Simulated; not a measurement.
**TaGa3: one input, then a changed one**

The cell is COD entry 1522718, as deposited and not checked against the literature; nothing was relaxed.

First run: DFT, PBE, PAW with the program's default frozen-core files, scalar-relativistic.

Command: `dft run input.yaml --threads 1 --pin off --max-ram 4096MiB --backend cpu --events-out ev --progress --plain --runs-dir out` The run took 60 s on 1 thread of Intel(R) Xeon(R) Platinum 8488C (Sapphire Rapids), with other jobs on the host, peak memory 0.72 GiB.

```yaml
crystal:
  lattice:
    - [-1.898, 1.898, 4.352]
    - [1.898, -1.898, 4.352]
    - [1.898, 1.898, -4.352]
  atoms:
    - { symbol: Ta, position: [0.0, 0.0, 0.0] }
    - { symbol: Ga, position: [0.75, 0.25, 0.5] }
    - { symbol: Ga, position: [0.25, 0.75, 0.5] }
    - { symbol: Ga, position: [0.5, 0.5, 0.0] }
kpoints:
  mp_grid: { grid: [14, 14, 14] }
  band_path:
    path:
      - [0.0, 0.0, 0.0]
      - [0.0, 0.0, 0.5]
      - [0.25, 0.25, 0.25]
      - [0.0, 0.5, 0.0]
      - [0.0, 0.0, 0.0]
      - [0.5, 0.5, -0.5]
      - [0.2975504522, 0.7024495478, -0.2975504522]
      - [-0.2975504522, 0.2975504522, 0.2975504522]
      - [0.0, 0.0, 0.0]
    npoints: 14
scf:
  occupations: { method: fermi_dirac, width: 0.05 }
hamiltonian:
  xc: pbe
  pseudopotentials: { kind: paw }
output:
  forces: true
  stress: true
  eigenvalues: true
  efg: { contact_densities: true }
  populations: true
  bader: true
  dos: { projected: true, de: 0.2, e_range: [-14, 8] }
  write_density: true
  write_potential: true
  elf: true
  volumetric_format: npy
```

Result: converged; pressure 3.12 GPa; no gap on the k mesh; 7 SCF iterations.

Spin–orbit coupling is left out, though it moves levels of the heavy atoms by tenths of an eV or more.

The input is then changed:

```diff
@@ -25,4 +25,5 @@
 scf:
   occupations: { method: fermi_dirac, width: 0.05 }
+  n_extra_bands: 4
 hamiltonian:
   xc: pbe
@@ -34,9 +35,5 @@
   efg: { contact_densities: true }
   populations: true
-  bader: true
-  dos: { projected: true, de: 0.2, e_range: [-14, 8] }
-  write_density: true
-  write_potential: true
-  elf: true
-  volumetric_format: npy
+basis:
+  ecutwfc: "600 eV"
```

Task: Predict the outcome of the changed run.

Result: It converged; energy at zero smearing -1.5 meV/atom from the first run; pressure 3.11 GPa; no gap on the k mesh; 7 SCF iterations.
